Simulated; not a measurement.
# LaGe3Rh: elastic constants

The task, for LaGe3Rh: compute the elastic constants.

Program: an electronic-structure code. Level of theory: DFT PBE, scalar-relativistic, plane waves, PAW. These are calculated values, not measurements.

1 further run of the same task is left out (set aside as unsound or not needed).

**The experiment to reproduce.**

“Discovery of Superconductivity and Electron-Phonon Drag in the Non-Centrosymmetric Weyl Semimetal LaRhGe3”, 2023, arxiv:2311.11402 reports, for a bulk crystal of LaGe3Rh: debye temperature 341 ± 10 K.

How close the calculation comes is told below.

**1. The structure to begin with**

Symmetry: I4mm, No. 107, tetragonal system. The conventional cell has a = 4.466 Å, b = 4.466 Å, c = 10.145 Å, α = 90.00°, β = 90.00°, γ = 90.00°. La (site symmetry 4mm) has 12 Ge at 3.26 to 3.47 Å and 5 Rh at 3.46 to 3.55 Å as nearest neighbours. Ge (site symmetry 2mm) has 2 Rh at 2.46 Å and 2 Ge at 2.75 Å as nearest neighbours. Ge (site symmetry 4mm) is surrounded by 1 Rh at 2.42 Å and 4 Ge at 2.75 Å. Around Rh (site symmetry 4mm) lie 5 Ge at 2.42 to 2.46 Å.

As a file:

```xyz
5
Lattice="-2.2331 2.2331 5.0727 2.2331 -2.2331 5.0727 2.2331 2.2331 -5.0727" Properties=species:S:1:pos:R:3 pbc="T T T"
La    0.0000    0.0000    5.8820
Ge    2.2331    0.0000    3.4635
Ge    0.0000    2.2331    3.4635
Ge    0.0000    0.0000    0.0035
Rh    0.0000    0.0000    2.4236
```

It goes back to an entry of the Materials Project, which need not be the stable form.

This cell was relaxed beforehand with the same method: volume 20.24 Å³/atom, gap on the mesh none (metal).

**2. Elastic constants, atoms relaxed**

Input file input.yaml:

```yaml
crystal:
  lattice:
    - [-2.2330601847, 2.2330601847, 5.0726810141]
    - [2.2330601847, -2.2330601847, 5.0726810141]
    - [2.2330601847, 2.2330601847, -5.0726810141]
  atoms:
    - { symbol: La, position: [0.579776788, 0.579776788, 0.0] }
    - { symbol: Ge, position: [0.3413869767, 0.8413869767, 0.5] }
    - { symbol: Ge, position: [0.8413869767, 0.3413869767, 0.5] }
    - { symbol: Ge, position: [0.0003497967, 0.0003497967, 0.0] }
    - { symbol: Rh, position: [0.238892032, 0.238892032, 0.0] }
basis:
  ecutwfc: 420
kpoints:
  mp_grid: { grid: [6, 6, 6] }
hamiltonian:
  xc: pbe
scf:
  occupations: { method: fermi_dirac, width: 0.15 }
output:
  forces: true
  stress: true
  eigenvalues: true
elastic:
  mode: relaxed_ion
  amplitude: 0.005
  stencil: two_point
```

Launch:

```console
$ dft run input.yaml --threads 1 --pin off --max-ram 2560MiB --backend cpu --events-out ev --progress --plain --runs-dir out
```

Standard output:

```text
Warning: RAYON_NUM_THREADS=1 ignored (pool sized by the plan → 1); use --threads N
band count auto-derived: 45 (N_el = 70.0; filled up to band 35; 42 by the electrons, moments and atoms)
Engine: dft, x86_64-unknown-linux-gnu
Pseudopotentials: kind: paw
Pseudopotential: La, paw, valence charge 11, recommended cutoff 420 eV (normal), La.paw
Pseudopotential: Ge, paw, valence charge 14, recommended cutoff 420 eV (normal), Ge.paw
Pseudopotential: Rh, paw, valence charge 17, recommended cutoff 420 eV (normal), Rh.paw
Functional definition: PBE
  parameter kappa = 0.804
  parameter beta = 0.06672455060314922
  exchange = pbe_x(kappa = kappa, mu = beta*pi^2/3)
  correlation = pbe_c(beta = beta)
Crystal: 5 atoms, lattice volume = 101.181 Å³
Basis set: ecut = 420 eV, 1985 PW (Γ), exchange–correlation on 90×90×90 points (8 copies of the dense FFT grid, shifted against one another)
Bands: 45, of which v1, the nominal top of the filled ones, is band 35 counted from 1 (34 counted from 0)
Symmetry: 8 space group operations
Space group: I4mm (ITA 107), of the structure as read, at distance tolerance 4.7e-5 Å
k-points: 30 of 216 (time reversal used)
Non-local potential: La, projectors of the file, l = 0: 3, l = 1: 2, l = 2: 2, l = 3: 3
Non-local potential: Ge, projectors of the file, l = 0: 2, l = 1: 2, l = 2: 3, l = 3: 1
Non-local potential: Rh, projectors of the file, l = 0: 3, l = 1: 2, l = 2: 2, l = 3: 1
PAW form: soft (Blöchl's): semilocal exchange-correlation on the pseudo side does not see the compensation charge
PAW one-centre angular grid: La, 590 points (default); XC on 64 Gauss nodes
PAW one-centre angular grid: Ge, 590 points (default); XC on 64 Gauss nodes
PAW one-centre angular grid: Rh, 590 points (default); XC on 64 Gauss nodes
Initial density: superposition of atomic densities (neutral atoms: chi_scale 0, normalization atom), corrected by the library's trained network
Initial wavefunctions: pseudopotential atomic-orbital guess
Functional: x = pbe(κ = 0.804, μ = 0.2195149727645171), c = pbe(β = 0.06672455060314922)
SCF iter   1: F=—  HF=-25541.800662 eV  |F-HF|=—  |Δ(HF+E_count)|=         —  Δρ=3.21e-3  dr2=9.98e-3  ethr=1.77e-3  ⟨swp⟩=5.7  Hψ=4391  notcnv=0
preconditioner: auto → Kerker (q_TF=auto, 2.566 Å⁻¹)  [metal: Δε(μ)=0.031 eV  Ē_g=17.367 eV  σ=0.150 eV  W_gap=0.05  n_scr=32 (ndim 8)  ℏωp=28.6 eV  f_vac=0.000  D(μ)=1.89/eV (n_scr^D=10)]
SCF iter   2: F=—  HF=-25541.802015 eV  |F-HF|=—  |Δ(HF+E_count)|=   1.35e-3  Δρ=1.83e-3  dr2=3.29e-3  ethr=1.43e-5  ⟨swp⟩=2.0  Hψ=2570  notcnv=0
SCF iter   3: F=—  HF=-25541.802307 eV  |F-HF|=—  |Δ(HF+E_count)|=   2.93e-4  Δρ=3.25e-4  dr2=1.75e-4  ethr=4.70e-6  ⟨swp⟩=2.0  Hψ=1687  notcnv=0
SCF iter   4: F=—  HF=-25541.802308 eV  |F-HF|=—  |Δ(HF+E_count)|=   9.53e-7  Δρ=1.49e-4  dr2=2.77e-5  ethr=2.51e-7  ⟨swp⟩=2.1  Hψ=2264  notcnv=0
SCF iter   5: F=—  HF=-25541.802298 eV  |F-HF|=—  |Δ(HF+E_count)|=   1.02e-5  Δρ=6.22e-5  dr2=4.92e-6  ethr=3.96e-8  ⟨swp⟩=2.0  Hψ=2257  notcnv=0
SCF iter   6: F=—  HF=-25541.802407 eV  |F-HF|=—  |Δ(HF+E_count)|=   1.09e-4  Δρ=2.96e-5  dr2=1.41e-6  ethr=7.03e-9  ⟨swp⟩=2.0  Hψ=2268  notcnv=0
SCF iter   7: F=—  HF=-25541.802407 eV  |F-HF|=—  |Δ(HF+E_count)|=   3.07e-7  Δρ=9.70e-6  dr2=1.36e-7  ethr=2.01e-9  ⟨swp⟩=2.0  Hψ=2255  notcnv=0
SCF iter   8: F=—  HF=-25541.802407 eV  |F-HF|=—  |Δ(HF+E_count)|=   7.88e-9  Δρ=2.62e-6  dr2=9.31e-9  ethr=1.95e-10  ⟨swp⟩=2.0  Hψ=2280  notcnv=0
SCF iter   9: F=—  HF=-25541.802407 eV  |F-HF|=—  |Δ(HF+E_count)|=  5.46e-10  Δρ=1.29e-6  dr2=1.38e-9  ethr=1.33e-11  ⟨swp⟩=2.1  Hψ=2292  notcnv=0
SCF iter  10: F=—  HF=-25541.802407 eV  |F-HF|=—  |Δ(HF+E_count)|=  8.95e-10  Δρ=6.39e-7  dr2=3.54e-10  ethr=1.97e-12  ⟨swp⟩=2.8  Hψ=2363  notcnv=0
SCF iter  11: F=—  HF=-25541.802407 eV  |F-HF|=—  |Δ(HF+E_count)|=  3.27e-11  Δρ=2.01e-7  dr2=4.41e-11  ethr=5.05e-13 (applied; sched 1.00e-12)  ⟨swp⟩=2.0  Hψ=2272  notcnv=0
SCF iter  12: F=—  HF=-25541.802407 eV  |F-HF|=—  |Δ(HF+E_count)|=  1.09e-11  Δρ=6.49e-8  dr2=6.72e-12  ethr=6.30e-14 (applied; sched 1.00e-12)  ⟨swp⟩=2.3  Hψ=2187  notcnv=0
SCF iter  13: F=—  HF=-25541.802407 eV  |F-HF|=—  |Δ(HF+E_count)|=    0.00e0  Δρ=3.05e-8  dr2=5.39e-13  ethr=9.60e-15 (applied; sched 1.00e-12)  ⟨swp⟩=2.0  Hψ=2124  notcnv=0
SCF iter  14: F=-25541.802407 eV  HF=-25541.802407 eV  |F-HF|=3.64e-12  |Δ(HF+E_count)|=  3.64e-12  Δρ=8.88e-9  dr2=7.57e-14  ethr=1.00e-12  ⟨swp⟩=4.5  Hψ=4674  notcnv=0
SCF 1 converged in 14 iterations: F = -25541.802407 eV  dr2 = 7.57e-14
relax step   1: F+E_penalty+E_count = -25541.80240708 eV  Δ(F+E_penalty+E_count) = +0.000e0 eV  max|allowed force component| = 3.786e-4 eV/Å  Δτ_max = 0.0000 Å  (14 SCF iters, accepted)
[... from here on, the SCF cycles and remarks between the steps are left out ...]
relax step   2: F+E_penalty+E_count = -25541.80240709 eV  Δ(F+E_penalty+E_count) = -5.726e-9 eV  max|allowed force component| = 7.494e-5 eV/Å  Δτ_max = 0.0000 Å  (11 SCF iters, accepted)
relax step   3: F+E_penalty+E_count = -25541.80240709 eV  Δ(F+E_penalty+E_count) = -5.530e-10 eV  max|allowed force component| = 6.295e-6 eV/Å  Δτ_max = 0.0000 Å  (10 SCF iters, accepted)
relax step   1: F+E_penalty+E_count = -25541.80103895 eV  Δ(F+E_penalty+E_count) = +0.000e0 eV  max|allowed force component| = 4.043e-2 eV/Å  Δτ_max = 0.0000 Å  (15 SCF iters, accepted)
relax step   2: F+E_penalty+E_count = -25541.80119064 eV  Δ(F+E_penalty+E_count) = -1.517e-4 eV  max|allowed force component| = 2.292e-3 eV/Å  Δτ_max = 0.0045 Å  (12 SCF iters, accepted)
relax step   3: F+E_penalty+E_count = -25541.80119157 eV  Δ(F+E_penalty+E_count) = -9.230e-7 eV  max|allowed force component| = 1.044e-4 eV/Å  Δτ_max = 0.0004 Å  (9 SCF iters, accepted)
relax step   4: F+E_penalty+E_count = -25541.80119157 eV  Δ(F+E_penalty+E_count) = -8.586e-10 eV  max|allowed force component| = 6.827e-7 eV/Å  Δτ_max = 0.0000 Å  (9 SCF iters, accepted)
relax step   1: F+E_penalty+E_count = -25541.80105780 eV  Δ(F+E_penalty+E_count) = +0.000e0 eV  max|allowed force component| = 3.809e-2 eV/Å  Δτ_max = 0.0000 Å  (15 SCF iters, accepted)
relax step   2: F+E_penalty+E_count = -25541.80119687 eV  Δ(F+E_penalty+E_count) = -1.391e-4 eV  max|allowed force component| = 1.793e-3 eV/Å  Δτ_max = 0.0045 Å  (12 SCF iters, accepted)
relax step   3: F+E_penalty+E_count = -25541.80119718 eV  Δ(F+E_penalty+E_count) = -3.067e-7 eV  max|allowed force component| = 2.105e-5 eV/Å  Δτ_max = 0.0002 Å  (9 SCF iters, accepted)
relax step   1: F+E_penalty+E_count = -25541.80092351 eV  Δ(F+E_penalty+E_count) = +0.000e0 eV  max|allowed force component| = 7.065e-2 eV/Å  Δτ_max = 0.0000 Å  (14 SCF iters, accepted)
relax step   2: F+E_penalty+E_count = -25541.80122561 eV  Δ(F+E_penalty+E_count) = -3.021e-4 eV  max|allowed force component| = 2.954e-3 eV/Å  Δτ_max = 0.0061 Å  (12 SCF iters, accepted)
relax step   3: F+E_penalty+E_count = -25541.80122681 eV  Δ(F+E_penalty+E_count) = -1.192e-6 eV  max|allowed force component| = 2.589e-5 eV/Å  Δτ_max = 0.0004 Å  (10 SCF iters, accepted)
relax step   1: F+E_penalty+E_count = -25541.80095445 eV  Δ(F+E_penalty+E_count) = +0.000e0 eV  max|allowed force component| = 6.538e-2 eV/Å  Δτ_max = 0.0000 Å  (14 SCF iters, accepted)
relax step   2: F+E_penalty+E_count = -25541.80123416 eV  Δ(F+E_penalty+E_count) = -2.797e-4 eV  max|allowed force component| = 4.026e-3 eV/Å  Δτ_max = 0.0060 Å  (12 SCF iters, accepted)
relax step   3: F+E_penalty+E_count = -25541.80123530 eV  Δ(F+E_penalty+E_count) = -1.137e-6 eV  max|allowed force component| = 4.385e-5 eV/Å  Δτ_max = 0.0004 Å  (10 SCF iters, accepted)
relax step   1: F+E_penalty+E_count = -25541.80195098 eV  Δ(F+E_penalty+E_count) = +0.000e0 eV  max|allowed force component| = 4.713e-2 eV/Å  Δτ_max = 0.0000 Å  (14 SCF iters, accepted)
relax step   2: F+E_penalty+E_count = -25541.80206188 eV  Δ(F+E_penalty+E_count) = -1.109e-4 eV  max|allowed force component| = 7.833e-3 eV/Å  Δτ_max = 0.0035 Å  (11 SCF iters, accepted)
relax step   3: F+E_penalty+E_count = -25541.80206689 eV  Δ(F+E_penalty+E_count) = -5.007e-6 eV  max|allowed force component| = 8.817e-4 eV/Å  Δτ_max = 0.0011 Å  (10 SCF iters, accepted)
relax step   4: F+E_penalty+E_count = -25541.80206710 eV  Δ(F+E_penalty+E_count) = -2.118e-7 eV  max|allowed force component| = 3.880e-4 eV/Å  Δτ_max = 0.0001 Å  (12 SCF iters, accepted)
relax step   5: F+E_penalty+E_count = -25541.80206713 eV  Δ(F+E_penalty+E_count) = -3.417e-8 eV  max|allowed force component| = 1.958e-5 eV/Å  Δτ_max = 0.0001 Å  (11 SCF iters, accepted)
relax step   1: F+E_penalty+E_count = -25541.80195098 eV  Δ(F+E_penalty+E_count) = +0.000e0 eV  max|allowed force component| = 4.713e-2 eV/Å  Δτ_max = 0.0000 Å  (13 SCF iters, accepted)
relax step   2: F+E_penalty+E_count = -25541.80206693 eV  Δ(F+E_penalty+E_count) = -1.159e-4 eV  max|allowed force component| = 1.266e-3 eV/Å  Δτ_max = 0.0045 Å  (11 SCF iters, accepted)
relax step   3: F+E_penalty+E_count = -25541.80206708 eV  Δ(F+E_penalty+E_count) = -1.488e-7 eV  max|allowed force component| = 6.271e-4 eV/Å  Δτ_max = 0.0003 Å  (9 SCF iters, accepted)
relax step   4: F+E_penalty+E_count = -25541.80206713 eV  Δ(F+E_penalty+E_count) = -5.680e-8 eV  max|allowed force component| = 1.233e-5 eV/Å  Δτ_max = 0.0001 Å  (12 SCF iters, accepted)
relax step   1: F+E_penalty+E_count = -25541.80203755 eV  Δ(F+E_penalty+E_count) = +0.000e0 eV  max|allowed force component| = 1.790e-4 eV/Å  Δτ_max = 0.0000 Å  (13 SCF iters, accepted)
relax step   2: F+E_penalty+E_count = -25541.80203756 eV  Δ(F+E_penalty+E_count) = -2.601e-9 eV  max|allowed force component| = 1.499e-5 eV/Å  Δτ_max = 0.0000 Å  (11 SCF iters, accepted)
relax step   1: F+E_penalty+E_count = -25541.80203755 eV  Δ(F+E_penalty+E_count) = +0.000e0 eV  max|allowed force component| = 1.790e-4 eV/Å  Δτ_max = 0.0000 Å  (13 SCF iters, accepted)
relax step   2: F+E_penalty+E_count = -25541.80203756 eV  Δ(F+E_penalty+E_count) = -2.496e-9 eV  max|allowed force component| = 3.175e-5 eV/Å  Δτ_max = 0.0000 Å  (11 SCF iters, accepted)
iter 1 solved again at ethr=1.00e-12 eV; its pass at ethr=3.10e-3 eV (dr2=7.14e-12 eV) is discarded
SCF iter   1: F=—  HF=-25541.802038 eV  |F-HF|=—  |Δ(HF+E_count)|=         —  Δρ=4.04e-8  dr2=8.62e-13  ethr=1.00e-12  ⟨swp⟩=2.4  Hψ=8477  notcnv=0
SCF iter   2: F=—  HF=-25541.802038 eV  |F-HF|=—  |Δ(HF+E_count)|=   6.17e-7  Δρ=1.74e-8  dr2=1.55e-13  ethr=1.23e-15 (applied; sched 1.00e-12)  ⟨swp⟩=3.0  Hψ=5238  notcnv=0
iter 3 did not close the SCF: its close was put off for the readings that it lacked (scf_convergence_deferred on its scf_iter line)
SCF iter   3: F=-25541.802038 eV  HF=-25541.802038 eV  |F-HF|=7.28e-12  |Δ(HF+E_count)|=    0.00e0  Δρ=1.20e-8  dr2=7.34e-14  ethr=2.22e-16 (applied; sched 1.00e-12)  ⟨swp⟩=1.0  Hψ=2070  notcnv=0
iter 4 did not close the SCF: its close was put off for the readings that it lacked (scf_convergence_deferred on its scf_iter line)
SCF iter   4: F=-25541.802038 eV  HF=-25541.802038 eV  |F-HF|=7.28e-12  |Δ(HF+E_count)|=  3.64e-12  Δρ=7.78e-9  dr2=3.11e-14  ethr=1.43e-16 (applied; sched 1.00e-12)  ⟨swp⟩=1.0  Hψ=2070  notcnv=0
iter 5 did not close the SCF: its close was put off for the readings that it lacked (scf_convergence_deferred on its scf_iter line)
SCF iter   5: F=-25541.802038 eV  HF=-25541.802038 eV  |F-HF|=3.64e-12  |Δ(HF+E_count)|=    0.00e0  Δρ=5.68e-9  dr2=1.69e-14  ethr=1.43e-16 (applied; sched 1.00e-12)  ⟨swp⟩=1.0  Hψ=2070  notcnv=0
iter 6 did not close the SCF: its close was put off for the readings that it lacked (scf_convergence_deferred on its scf_iter line)
SCF iter   6: F=-25541.802038 eV  HF=-25541.802038 eV  |F-HF|=7.28e-12  |Δ(HF+E_count)|=    0.00e0  Δρ=4.61e-9  dr2=1.12e-14  ethr=1.43e-16 (applied; sched 1.00e-12)  ⟨swp⟩=1.0  Hψ=2070  notcnv=0
SCF iter   7: F=-25541.802038 eV  HF=-25541.802038 eV  |F-HF|=7.28e-12  |Δ(HF+E_count)|=    0.00e0  Δρ=3.64e-9  dr2=6.96e-15  ethr=1.00e-12  ⟨swp⟩=2.0  Hψ=5199  notcnv=0
SCF 38 converged in 7 iterations: F = -25541.802038 eV  dr2 = 6.96e-15
SCF converged after 13 iterations
Free energy (F): -25541.802407 eV
Harris-Foulkes:  -25541.802407 eV  (|F-HF|=3.64e-12)
Internal energy: -25541.663236 eV  (E = F + TS)
E sigma→0 (E₀):  -25541.732821 eV
Entropy (-TS):   -0.139172 eV (-27.834 meV/atom)
Fermi energy:    13.355506 eV
--- Per-component energies (eV) ---
  E_band       = -501.218158
  E_kinetic    = 1101.526112
  E_local      = -9602.962474  (includes V_loc(G=0)·N_el)
  E_nonlocal   = 1704.102320
  E_hartree    = 4094.553736
  E_xc         = -589.825939
  E_vxc        = -622.538793  (∫ρ·V_xc dr)
  E_paw        = -15061.731746  (= ΣΔE_a)
  E_vpaw       = -1270.454706  (= ΣTr[D̂ρ^β])
  E_aug_tail   = 0.001911  (compensation charges beyond the density's cutoff)
  E_ewald      = -7187.327156
  E_smearing   = -0.139172  (= −TS)
  E_closure    = 0.000000  (closes the sum)
  Σ components = -25541.802407   (vs F -25541.802407, Δ=0.00e0)
--- Forces (eV/Å), atoms counted from 1 ---
  atom   1  La     0.00000000     0.00000000     0.00000070
  atom   2  Ge     0.00000000    -0.00000000    -0.00000529
  atom   3  Ge    -0.00000000    -0.00000000    -0.00000529
  atom   4  Ge    -0.00000000    -0.00000000     0.00000629
  atom   5  Rh     0.00000000    -0.00000000     0.00000360
  max |Σ_I F_I| component: 6.98e-9 eV/Å
--- Stress (GPa, compression-positive) ---
       -0.000519      -0.000000      -0.000000
       -0.000000      -0.000519       0.000000
       -0.000000      -0.000000      -0.001309
  P = ⅓ Tr σ = -0.0008 GPa (-0.008 kbar)
--- Band table (eV; the first three rows and the last of 30) ---
  k-point 0: bands = ["-65.1280", "-33.0673", "-33.0673", "-33.0531", "-19.4353", "-11.2517", "-11.2394", "-11.2214", "-11.2214", "-11.2141", "-11.1411", "-11.1373", "-11.1283", "-11.1206", "-11.1206", "-11.0911", "-11.0591", "-11.0502", "-11.0373", "-11.0373", "-3.2628", "-3.1174", "-3.1174", "1.6497", "6.1879", "6.2727", "8.8489", "8.8489", "10.0086", "10.3562", "10.7966", "10.9641", "11.8971", "11.8971", "13.4784", "13.4784", "14.2147", "14.6344", "15.2185", "15.2292", "15.2292", "15.3603", "15.3819", "15.7941", "15.7941"]
[... 3 lines left out ...]
--- Elastic constants: 4 strain directions × 2 members + reference (group order 8) ---
  dense FFT box of the reference and of every strained cell: 45×45×45
  strains applied: 11, 33, 23, 12; error gains: componentwise 1.00 (the most a stress slope's error grows in a printed constant), spectral 1.41 (1 for all six strains in a standard setting)
  reference relaxed by the batch: 3 steps; max|allowed force component| 3.79e-4 eV/Å at the deck's positions, 6.30e-6 at the last accepted step, 6.29e-6 by the solve of record
  largest displacement 2.5e-5 Å; the constants are those of the deck's cell at these positions:
  atoms:
    - { symbol: La, position: [0.5797785151735438, 0.5797785151735438, 6.670605886791722e-35] }
    - { symbol: Ge, position: [0.341387113667888, 0.8413871136678879, 0.49999999999999994] }
    - { symbol: Ge, position: [0.8413871136678879, 0.341387113667888, 0.49999999999999994] }
    - { symbol: Ge, position: [0.00035029399158046455, 0.00035029399158046455, -8.32646588343724e-34] }
    - { symbol: Rh, position: [0.2388895335990997, 0.2388895335990997, 6.577958582808503e-34] }
  C = ∂σ_k/∂η_j (tension-positive GPa; Voigt order 11 22 33 23 13 12):
       153.807     65.176     68.102     -0.000      0.000      0.000
        65.176    153.807     68.102      0.000      0.000      0.000
        68.080     68.080    149.393      0.000      0.000     -0.000
         0.000      0.000      0.000     43.213      0.000      0.000
         0.000      0.000      0.000      0.000     43.213      0.000
         0.000      0.000     -0.000      0.000      0.000     47.512
  reference stress σ⁰ (GPa):      0.001      0.001      0.001      0.000      0.000      0.000
  C* (energy form; C + prestress term) asymmetry max|C*_kj − C*_jk| = 2.208e-2 GPa — a small one proves nothing (zero by symmetry where the batch's group is 432, −43m or m−3m); a large one is finite-difference/SCF noise where every solve meets its electron count
  moduli (Voigt/Reuss/Hill, GPa): K = 95.52/95.52/95.52   G = 43.83/43.73/43.78   E = 113.93   ν = 0.301
  mechanically stable: yes (min eigenvalue of sym C = 43.21 GPa)
  the stresses are not corrected for the forces that the relaxations left standing (`elastic.f_tol`)
  strain η (Voigt 11):  stress-route row diagonal C_11 = 153.81 GPa, energy-path curvature d²(F+E_count+ΔE)/dδ²/Ω₀ = 153.87 GPa
         δ    σ_11 (GPa)             F (eV)   n_scf  n_hpsi   n_pw
    -5.000e-3      -0.7791      -25541.8011916       7   27662   1990   relax 4 steps, max|allowed force component| 6.83e-7 eV/Å
     5.000e-3       0.7590      -25541.8011972       7   27942   2012   relax 3 steps, max|allowed force component| 2.10e-5 eV/Å
  strain η (Voigt 33):  stress-route row diagonal C_33 = 149.39 GPa, energy-path curvature d²(F+E_count+ΔE)/dδ²/Ω₀ = 149.56 GPa
         δ    σ_33 (GPa)             F (eV)   n_scf  n_hpsi   n_pw
    -5.000e-3      -0.7535      -25541.8012268       7   18210   1993   relax 3 steps, max|allowed force component| 2.59e-5 eV/Å
     5.000e-3       0.7404      -25541.8012353       7   18216   2012   relax 3 steps, max|allowed force component| 4.39e-5 eV/Å
  strain η (Voigt 23):  stress-route row diagonal C_44 = 43.21 GPa, energy-path curvature d²(F+E_count+ΔE)/dδ²/Ω₀ = 43.31 GPa
         δ    σ_23 (GPa)             F (eV)   n_scf  n_hpsi   n_pw
    -5.000e-3      -0.2161      -25541.8020671       7   41148   1997   relax 5 steps, max|allowed force component| 1.96e-5 eV/Å
     5.000e-3       0.2161      -25541.8020671       7   41361   1997   relax 4 steps, max|allowed force component| 1.23e-5 eV/Å
  strain η (Voigt 12):  stress-route row diagonal C_66 = 47.51 GPa, energy-path curvature d²(F+E_count+ΔE)/dδ²/Ω₀ = 47.56 GPa
         δ    σ_12 (GPa)             F (eV)   n_scf  n_hpsi   n_pw
    -5.000e-3      -0.2376      -25541.8020376       7   27931   1999   relax 2 steps, max|allowed force component| 1.50e-5 eV/Å
     5.000e-3       0.2376      -25541.8020376       7   27830   1999   relax 2 steps, max|allowed force component| 3.17e-5 eV/Å
```

Run time: 7.9 min. Hardware: 1 thread of Intel Xeon 6975P-C (Granite Rapids), shared host; peak memory 0.66 GiB.

What follows for a polycrystal (Hill averages; density 7.544 g/cm³):

| quantity | value |
| --- | --- |
| bulk modulus B | 95.5 GPa |
| shear modulus G | 43.8 GPa |
| B/G | 2.18 |
| universal anisotropy index | 0.01 |
| sound speeds v_l, v_t | 4516, 2409 m/s |
| Debye temperature Θ | 294 K |

**3. Results**

| quantity | value |
| --- | --- |
| C11, C12, C44 (relaxed-ion) | 154, 65, 43 GPa |
| C33, C13, C66 (relaxed-ion) | 149, 68, 48 GPa |
| B, G, E (Hill) (relaxed-ion) | 96, 44, 114 GPa |
| Poisson ratio (relaxed-ion) | 0.30 |
| Debye temperature | 294 K |

It is stable against strain: the least eigenvalue of C is 43 GPa. By Pugh's rule of thumb B/G = 2.18 (over 1.75) points to a ductile solid; the elastic response is close to isotropic. Against the measured Debye temperature of LaGe3Rh, 341 K (“Discovery of Superconductivity and Electron-Phonon Drag in the Non-Centrosymmetric Weyl Semimetal LaRhGe3”, 2023, arxiv:2311.11402), the calculated 294 K is off by -13.8 %. 2 values of this kind are on record (296 to 341 K); this one was drawn at random, those with a stated uncertainty first. Spin-orbit coupling is left out for La.
